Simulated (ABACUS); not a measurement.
The system is ScBi.

```
Bi Sc
1.0
     0.00000    3.01210    3.01210
     3.01210    0.00000    3.01210
     3.01210    3.01210    0.00000
Bi Sc
1 1
Direct
  0.00000 0.00000 0.00000
  0.50000 0.50000 0.50000
```

The cell comes from a database or a generator and needn't be the stable form of this composition.

| Property | Result |
| --- | --- |
| Program | ABACUS 3.10.1 |
| Task | single point |
| Functional | PBE |
| Potentials or basis | PseudoDojo NC SR 0.4.1 PBE standard |
| Cutoff | 1075 eV |
| Density cutoff | 4299 eV |
| Basis | plane waves |
| k mesh | 8 × 8 × 8 |
| Occupations | fermi-dirac, width 0.05 eV |
| Spin | no spin polarisation |

On this cell: pressure 0.3 GPa; largest force zero by symmetry; band gap on the k mesh none (metal or under the smearing width).

The same run follows on a disturbed copy (atoms moved at random, drawn with an rms of 0.05 Å):

```
Bi Sc
1.0
     0.00000    3.01210    3.01210
     3.01210    0.00000    3.01210
     3.01210    3.01210    0.00000
Bi Sc
1 1
Direct
  0.99053 0.00036 0.00916
  0.50613 0.49497 0.49870
```

Q: What does the disturbed cell give?

A: The energy (extrapolated to zero smearing) moves by -0.1 meV/atom; pressure 0.3 GPa; largest force 0.269 eV/Å; band gap on the k mesh none (metal or under the smearing width).

Forces in eV/Å, atoms in the order of the input:
```
Bi  -0.219  0.070  0.140
Sc   0.219 -0.070 -0.140
```

Stress tensor (GPa, compression positive):
```
 0.39  0.03  0.05
 0.03  0.24 -0.02
 0.05 -0.02  0.29
```

Caveats: spin-orbit coupling is left out, which moves the levels of the heavy elements.

Of two timed runs behind this (PBE single point; inputs of 2 atoms), the shorter took 8.5 s of wall time and the longer 80 s, on 4 MPI ranks of Intel Xeon Platinum 8488C (Sapphire Rapids). Launch command: `OMP_NUM_THREADS=1 mpirun -np 4 abacus > log`. The hosts were shared, so the times are rough.
